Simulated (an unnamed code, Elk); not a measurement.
# Changing the Hamiltonian for NaF

```
Na F
1.0
     0.00000    2.32330    2.32330
     2.32330    0.00000    2.32330
     2.32330    2.32330    0.00000
Na F
1 1
Direct
  0.00000 0.00000 0.00000
  0.50000 0.50000 0.50000
```

Atoms are numbered in the order listed.

Structure: COD 9007459, as refined from experiment and not relaxed.

Computed with Elk 11.2.3 with local patches, DFT, PBE, all-electron APW+lo, Dirac cores, scalar-relativistic bands.

Numerical set-up: a Γ-centred 10×10×10 k mesh, Fermi–Dirac smearing of 0.0136 eV, R·Kmax = 8 on the mean sphere radius, lmax = 10, no spin polarisation; Elk's stock basis has no local orbital for empty d or f shells, so empty levels can lie too high; the unnamed code's LAPW agrees with Elk's plain run of this crystal within 0.15 eV in the gap (where the two part, Elk's levels and gaps are left out).

Sphere radii are held at Na 2.11, F 1.92 bohr in all runs.

One run gave gap on the k mesh (eV) = 6.28, sphere charge Na1 (e) = 10.035, sphere charge F2 (e) = 8.914. Which was it?
A. TB-mBJ exchange potential
B. base (PBE)
C. functional revPBE
D. functional AM05

B. All runs:
| run | gap on the k mesh (eV) | sphere charge Na1 (e) | sphere charge F2 (e) |
| --- | --- | --- | --- |
| base (PBE) | 6.28 | 10.035 | 8.914 |
| functional AM05 | 6.35 | 10.034 | 8.909 |
| TB-mBJ exchange potential | 11.28 | 10.013 | 9.207 |
| functional revPBE | 6.56 | 10.033 | 8.931 |

TB-mBJ is a potential without an energy functional, made for band gaps.

Wall time with 2 atoms in the input: unnamed code, 7.8 s, on one thread of Intel Xeon Platinum 8375C (Ice Lake), where recorded. Time covers all that its run computed. Some hosts were shared, and the unnamed code was a development build.
